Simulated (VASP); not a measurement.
# BaZrO3 (Pm-3m) in VASP: single point with HSE06

Aim: the single point of BaZrO3 with HSE06.

All numbers are computed with VASP 6.6.1; they aren't measurements. Logs are shortened: lines on timing, memory, paths and dates and some standing lists are left out, and cuts for length are marked.

### Step 1. Starting point

The structure is cubic, space group Pm-3m (No. 221). Conventional cell: a = 4.189 Å, b = 4.189 Å, c = 4.189 Å, α = 90.00°, β = 90.00°, γ = 90.00°. Around Ba (site symmetry m-3m) lie 12 O at 2.96 Å. Zr (site symmetry m-3m) has 6 O at 2.09 Å as nearest neighbours. O (site symmetry 4/mmm) has 2 Zr at 2.09 Å as nearest neighbours.

The cell is a database's computed one.

### Step 2. Single point, HSE06

Input file POSCAR:

```
BaZrO3
1.0
    4.1893600000      0.0000000000      0.0000000000
    0.0000000000      4.1893600000      0.0000000000
    0.0000000000      0.0000000000      4.1893600000
Ba Zr O
1 1 3
Direct
    0.0000000000      0.0000000000      0.0000000000
    0.5000000000      0.5000000000      0.5000000000
    0.5000000000      0.0000000000      0.5000000000
    0.5000000000      0.5000000000      0.0000000000
    0.0000000000      0.5000000000      0.5000000000
```

Input file INCAR.step1:

```
PREC = Accurate ; ENCUT = 520
EDIFF = 1E-5 ; ISMEAR = 0
SIGMA = 0.02 ; LREAL = F
LASPH = T ; NELM = 80
ALGO = Normal ; ISIF = 2
LWAVE = T ; GGA = PE
```

Input file INCAR.step2:

```
PREC = Accurate ; ENCUT = 520
EDIFF = 1E-6 ; ISMEAR = 0
SIGMA = 0.02 ; LREAL = F
LASPH = T ; NELM = 80
ALGO = Normal ; ISIF = 2
LWAVE = F ; LCHARG = T
GGA = PE ; LHFCALC = T
HFSCREEN = 0.2 ; PRECFOCK = Fast
LELF = T ; LVHAR = T
ISTART = 1
```

Input file KPOINTS:

```
regular mesh
0
Gamma
  4 4 4
```

Potentials or basis: VASP PAW PBE potentials, release 64 (Ba_sv, Zr_sv, O).

The run is started by

```
cat potpaw_PBE.64/Ba_sv/POTCAR potpaw_PBE.64/Zr_sv/POTCAR potpaw_PBE.64/O/POTCAR > POTCAR
cp INCAR.step1 INCAR
mpirun -np 1 vasp_std > vasp.out
cp INCAR.step2 INCAR
mpirun -np 1 vasp_std > vasp.out
```

OUTCAR:

```text
PREC = Accurate
   ENCUT = 520
   EDIFF = 1E-6
   ISMEAR = 0
   LREAL = F
   LASPH = T
   NELM = 80
   ISIF = 2
   GGA = PE
   LHFCALC = T
   HFSCREEN = 0.2
   PRECFOCK = Fast
   ISTART = 1

 ion  position               nearest neighbor table
   1  0.000  0.000  0.000-   3 2.96   4 2.96   5 2.96   3 2.96   5 2.96   4 2.96   5 2.96   5 2.96
                             3 2.96   4 2.96   3 2.96   4 2.96   2 3.63   2 3.63   2 3.63   2 3.63
   2  0.500  0.500  0.500-   3 2.09   4 2.09   5 2.09   4 2.09   3 2.09   5 2.09   1 3.63   1 3.63
                             1 3.63   1 3.63   1 3.63   1 3.63   1 3.63   1 3.63
   3  0.500  0.000  0.500-   2 2.09   2 2.09   1 2.96   1 2.96   1 2.96   1 2.96
   4  0.500  0.500  0.000-   2 2.09   2 2.09   1 2.96   1 2.96   1 2.96   1 2.96
   5  0.000  0.500  0.500-   2 2.09   2 2.09   1 2.96   1 2.96   1 2.96   1 2.96

  LATTYP: Found a simple cubic cell.
 ALAT       =     4.1893600000

  Lattice vectors:

 A1 = (   4.1893600000,   0.0000000000,   0.0000000000)
 A2 = (   0.0000000000,   4.1893600000,   0.0000000000)
 A3 = (   0.0000000000,   0.0000000000,   4.1893600000)

Analysis of symmetry for initial positions (statically):
=====================================================================
 Subroutine PRICEL returns:
 Original cell was already a primitive cell.

 Routine SETGRP: Setting up the symmetry group for a
 simple cubic supercell.

 Subroutine GETGRP returns: Found 48 space group operations
 (whereof 48 operations were pure point group operations)
 out of a pool of 48 trial point group operations.

The static configuration has the point symmetry O_h .

Analysis of symmetry for dynamics (positions and initial velocities):
=====================================================================
 Subroutine PRICEL returns:
 Original cell was already a primitive cell.

 Routine SETGRP: Setting up the symmetry group for a
 simple cubic supercell.

 Subroutine GETGRP returns: Found 48 space group operations
 (whereof 48 operations were pure point group operations)
 out of a pool of 48 trial point group operations.

The dynamic configuration has the point symmetry O_h .

 Subroutine INISYM returns: Found 48 space group operations
 (whereof 48 operations are pure point group operations),
 and found     1 'primitive' translations

[... 93 lines left out ...]
   POTIM  = 0.5000    time-step for ionic-motion
   TEBEG  =    0.0;   TEEND  =   0.0 temperature during run
   PSTRESS=    0.0 pullay stress
   NELECT =      40.0000    total number of electrons
   NUPDOWN=      -1.0000    fix difference up-down
   EMIN   =  10.00;   EMAX   =-10.00  energy-range for DOS
   EFERMI =   0.00;   METHOD = LEGACY
   ISMEAR =     0;   SIGMA  =   0.02  broadening in eV -4-tet -1-fermi 0-gaus
   EFERMI_NEDOS =   21; number of points for ismear=-14 and -15
   IALGO  =     38    algorithm
   IMIX   =      1    mixing-type and parameters
     AMIX     =   0.40;   BMIX     =  1.00
     AMIX_MAG =   1.60;   BMIX_MAG =  1.00
  volume/ion in A,a.u.               =      14.71        99.24
  Fermi-wavevector in a.u.,A,eV,Ry     =   1.336433  2.525492 24.300724  1.786053
  Thomas-Fermi vector in A             =   2.465060
   LORBIT       =      0    0 simple, 1 ext, 2 COOP (PROOUT), +10 PAW based schemes
   GGA     = PE    functional components
   LHFCALC =     T    Hartree Fock is set to
   PRECFOCK=fast      Normal, Fast or Accurate (Low or Medium for compatibility)
   ENCUT4O =  -1.0   cutoff for four orbital integrals eV
   NKREDX  =     1    reduce k-point grid by
   NKREDY  =     1    reduce k-point grid by
   NKREDZ  =     1    reduce k-point grid by
   AEXX    =    0.2500 exact exchange contribution
   HFSCREEN=    0.2000 screening length (either q_TF or 0.3 A-1)
   HFSCREENC=   0.2000 screening length for correlation (either q_TF or 0.3 A-1)
   ENCUTFOCK=  -1.0 apply spherical cutoff to Coloumb kernel
   IVDW    =     0    specifies the selected vdW correction
   LEPSILON=     F    determine dielectric tensor
   LRPA    =     F    only Hartree local field effects (RPA)
 non-spin polarized calculation
 Gauss-broadening in eV      SIGMA  =   0.02
  energy-cutoff  :      520.00
  volume of cell :       73.53
 maximum number of plane-waves:      2000
 NGX is ok and might be reduce to    32
  NGX = 18; NGY = 18; NGZ = 18

 number of electron      40.0000001 magnetization

 Free energy of the ion-electron system (eV)
  ---------------------------------------------------
  ext. energy  EPLUGINS =         0.00000000
  ---------------------------------------------------
  free energy    TOTEN  =       -49.90616485 eV

  energy without entropy =      -49.90616485  energy(sigma->0) =      -49.90616485

 E-fermi :   2.8374     XC(G=0):  -8.8573

 val. band max:        2.7491176756   @ k =   0.5000   0.5000   0.5000
 cond. band min:       7.4442708875   @ k =   0.0000   0.0000   0.0000
 fundamental gap:      4.6951532119
 Fermi energy:         2.8374037686

 k-point     1 :       0.0000    0.0000    0.0000
  band No.  band energies     occupation
      1     -47.1378      2.00000
      2     -23.9270      2.00000
      3     -23.9248      2.00000
      4     -23.9248      2.00000
      5     -23.9248      2.00000
      6     -15.2231      2.00000
[... 259 lines left out ...]
     23      10.3118      0.00000
     24      11.6383      0.00000

------------------------ aborting loop because EDIFF is reached ----------------------------------------

  FORCE on cell =-STRESS in cart. coord.  units (eV):
  Direction    XX          YY          ZZ          XY          YZ          ZX
  --------------------------------------------------------------------------------------
  -------------------------------------------------------------------------------------
  Total        0.6330427      0.6330427      0.6330427     -0.0000000      0.0000000     -0.0000000
  in kB       13.7943278     13.7943278     13.7943278     -0.0000000      0.0000000     -0.0000000
  external PRESSURE =      13.7943278 kB  Pullay stress =       0.0000000 kB

 VOLUME and BASIS-vectors are now :
 -----------------------------------------------------------------------------
  energy-cutoff  :      520.00
  volume of cell :       73.53
      direct lattice vectors                 reciprocal lattice vectors
     4.189360000  0.000000000  0.000000000     0.238699945  0.000000000  0.000000000
     0.000000000  4.189360000  0.000000000     0.000000000  0.238699945  0.000000000
     0.000000000  0.000000000  4.189360000     0.000000000  0.000000000  0.238699945

 POSITION                                       TOTAL-FORCE (eV/Angst)
 -----------------------------------------------------------------------------------
      0.00000      0.00000      0.00000         0.000000      0.000000      0.000000
      2.09468      2.09468      2.09468         0.000000      0.000000      0.000000
      2.09468      0.00000      2.09468         0.000000      0.000000      0.000000
      2.09468      2.09468      0.00000         0.000000      0.000000      0.000000
      0.00000      2.09468      2.09468         0.000000      0.000000      0.000000
 -----------------------------------------------------------------------------------
    total drift:                                0.000000      0.000001      0.000001

  FREE ENERGIE OF THE ION-ELECTRON SYSTEM (eV)
  ---------------------------------------------------
  free  energy   TOTEN  =       -49.9061648523 eV

  energy  without entropy=      -49.9061648523  energy(sigma->0) =      -49.90616485
```

OSZICAR.step1:

```text
N       E                     dE             d eps       ncg     rms          rms(c)
DAV:   1     0.334337289729E+03    0.33434E+03   -0.22299E+04   480   0.163E+03
DAV:   2    -0.278898803522E+02   -0.36223E+03   -0.35503E+03   608   0.397E+02
DAV:   3    -0.488104535961E+02   -0.20921E+02   -0.20903E+02   832   0.949E+01
DAV:   4    -0.492414616499E+02   -0.43101E+00   -0.43090E+00   640   0.114E+01
DAV:   5    -0.492502793991E+02   -0.88177E-02   -0.88173E-02   728   0.124E+00    0.290E+01
DAV:   6    -0.417015641055E+02    0.75487E+01   -0.48340E+01   576   0.446E+01    0.131E+01
DAV:   7    -0.416855749716E+02    0.15989E-01   -0.34370E+00   712   0.108E+01    0.766E+00
DAV:   8    -0.416715341062E+02    0.14041E-01   -0.31185E-01   600   0.454E+00    0.677E-01
DAV:   9    -0.416710013224E+02    0.53278E-03   -0.54101E-02   688   0.136E+00    0.456E-01
DAV:  10    -0.416726942890E+02   -0.16930E-02   -0.14199E-02   672   0.109E+00    0.215E-01
DAV:  11    -0.416723805156E+02    0.31377E-03   -0.18074E-03   640   0.375E-01    0.347E-02
DAV:  12    -0.416724281126E+02   -0.47597E-04   -0.15188E-04   592   0.957E-02    0.317E-02
DAV:  13    -0.416724274553E+02    0.65735E-06   -0.12393E-05   480   0.264E-02
   1 F= -.41672427E+02 E0= -.41672427E+02  d E =-.747575E-12
```

Run time: 29 min. Hardware: 1 thread of AMD EPYC 7R43 (Zen 3), shared host; peak memory 0.27 GiB.

What came out:

* Free energy: -49.9062 eV
* Pressure: 1.4 GPa
* Band gap on the k mesh: 4.70 eV, indirect (least direct gap 4.98 eV)

Levels at points of the mesh, in eV from the valence-band top:
```csv
k point,band 18,band 19,band 20,band 21,band 22,band 23
"(0.00, 0.00, 0.00)",-0.29,-0.29,-0.29,4.70,4.70,4.70
"(0.50, 0.00, 0.00)",-1.76,-0.56,-0.56,5.18,7.44,7.44
"(0.50, 0.50, 0.00)",-1.00,-0.97,-0.08,7.39,7.39,8.16
"(0.50, 0.50, 0.50)",0.00,0.00,0.00,7.56,7.56,7.56
```

Caveat: the PAW data sets were made with another functional, which shifts forces and pressure a little; spin-orbit coupling is left out, which moves the levels of the heavy elements. A k mesh can miss the band edges.
